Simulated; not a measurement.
All cells below were computed with PBE (plane-wave PAW, no spin polarisation, atoms fixed as given).

Question: Rank them by the largest force on an atom, smallest first.
A.
SiRh (420 eV, 5×8×4 mesh on the cell that ran, as a rule the primitive one, methfessel-paxton 0.0138 eV)
```
Si Rh
1.0
     5.53044    0.00000    0.00000
     0.00000    3.19508    0.00000
     0.00000    0.00000    6.24189
Si Rh
4 4
Direct
  0.19000 0.25000 0.57000
  0.31000 0.75000 0.07000
  0.69000 0.25000 0.93000
  0.81000 0.75000 0.43000
  0.00500 0.25000 0.20000
  0.49500 0.75000 0.70000
  0.50500 0.25000 0.30000
  0.99500 0.75000 0.80000
```
B.
ZrBr3 (420 eV, 7×7×7 mesh on the cell that ran, as a rule the primitive one, fermi-dirac 0.071 eV)
Space group Pm-3m (No. 221). a = 4.574 Å, b = 4.574 Å, c = 4.574 Å, α = 90.00°, β = 90.00°, γ = 90.00°
```json
{"atom": "Br", "site": "3c", "symmetry": "4/mm.m", "x": "0.0000", "y": "0.5000", "z": "0.5000"}
{"atom": "Zr", "site": "1a", "symmetry": "m-3m", "x": "0.0000", "y": "0.0000", "z": "0.0000"}
```
C.
KCuO2 (420 eV, 8×8×6 mesh on the cell that ran, as a rule the primitive one, fermi-dirac 0.1 eV)
```
K Cu O
1.0
     4.39951    0.00000    0.00000
     2.19976   -5.91467    0.00000
     0.00000    0.00000   -5.45660
K Cu O
2 2 4
Direct
  0.30000 0.40000 0.75000
  0.70000 0.60000 0.25000
  0.00000 0.00000 0.75000
  0.00000 0.00000 0.25000
  0.10600 0.78800 0.00000
  0.89400 0.21200 0.50000
  0.89400 0.21200 0.00000
  0.10600 0.78800 0.50000
```

Answer: B (0.00 eV/Å), C (0.41 eV/Å), A (0.65 eV/Å).

Origins: KCuO2, a database entry at a rescaled volume; SiRh, a known structure type with other elements, at an estimated volume; ZrBr3, a known structure type with other elements, at an estimated volume. Caveats for one or more cells: many states at the Fermi level without spin polarisation, so a magnetic state may lie lower.

Time and hardware: 3 timed runs behind this (inputs of 4 to 8 atoms) took 16 to 81 s of wall time each, on one thread (processor not recorded). The program was a development build.
